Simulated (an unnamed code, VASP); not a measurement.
Two plane-wave programs on GaN

INCAR

```
ALGO = Fast ; EDIFF = 1E-6
EDIFFG = -0.04 ; ENCUT = 600
GGA = PE ; IBRION = 2
ISIF = 3 ; ISMEAR = 0
LASPH = T ; LCHARG = F
LREAL = F ; LWAVE = F
NELM = 100 ; NSW = 60
PREC = Accurate ; SIGMA = 0.1
```

KPOINTS

```
k-points
0
Gamma
  8 8 8
```

POSCAR

```
GaN
1.0
    0.0000000000      1.9925000000      1.9925000000
    1.9925000000      0.0000000000      1.9925000000
    1.9925000000      1.9925000000      0.0000000000
Ga N
1 1
Direct
    0.5000000000      0.5000000000      0.5000000000
    0.0000000000      0.0000000000      0.0000000000
```

Input for the unnamed code:

```yaml
crystal:
  lattice:
    - [0.0, 1.9925, 1.9925]
    - [1.9925, 0.0, 1.9925]
    - [1.9925, 1.9925, 0.0]
  atoms:
    - { symbol: Ga, position: [0.5, 0.5, 0.5] }
    - { symbol: "N", position: [0.0, 0.0, 0.0] }
basis:
  ecutwfc: 420
kpoints:
  mp_grid: { grid: [8, 8, 8] }
hamiltonian:
  xc: pbe
scf:
  occupations: { method: gaussian, width: 0.1 }
output:
  forces: true
  stress: true
  eigenvalues: true
relax:
  adjacent_minimum: "off"
  f_tol: 0.04
  max_steps: 40
  cell: { stress_tol: 0.4 }
```

Measurements of this composition are mostly on another form, of space group No. 186.

Alike in both runs: task relaxation of cell and atoms; functional PBE; k mesh 8 × 8 × 8; occupations gaussian, width 0.1 eV; no spin polarisation.

|  | VASP | unnamed code |
| --- | --- | --- |
| version | VASP 6.6.1 | unnamed code |
| potentials or method | VASP PAW PBE potentials, release 64 (Ga_d, N) | scalar-relativistic, plane waves, PAW |
| plane-wave cutoff (eV) | 600 | 420 |
| valence electrons in the cell | 18 | 18 |

VASP gave:

```
gap on the k mesh at the Fermi level, each at its own relaxed structure (eV) : 0.38
relaxed volume (Å³/atom)                                                     : 9.79
relaxed cell length with the largest relative difference (Å)                 : 3.025
energy change over the relaxation (meV/atom)                                 : -333
```

Q: What did the unnamed code give for the same quantities?

A: gap on the k mesh at the Fermi level, each at its own relaxed structure (eV): 0.44; relaxed volume (Å³/atom): 9.71; relaxed cell length with the largest relative difference (Å): 3.017; energy change over the relaxation (meV/atom): -323.

Caveats: the volume moved by over 15 %; the volume moved by +24 % from the deposited cell, more than functionals usually miss. A k mesh can miss the band edges. Zero-point motion and thermal expansion aren't in these numbers.

Cost of the runs:

- unnamed code: 2.3 s of wall time on 1 thread of an AMD EPYC 9R45 (Zen 5), started by `dft run input.yaml --threads 1 --pin off --max-ram 2560MiB --backend cpu --events-out ev --progress --plain --runs-dir out`.

Each time is that of a single run on a shared host, so it is rough. The unnamed code's time covers its whole relaxation, of 7 steps. The unnamed code was a development build. These times show the scale of the cost.
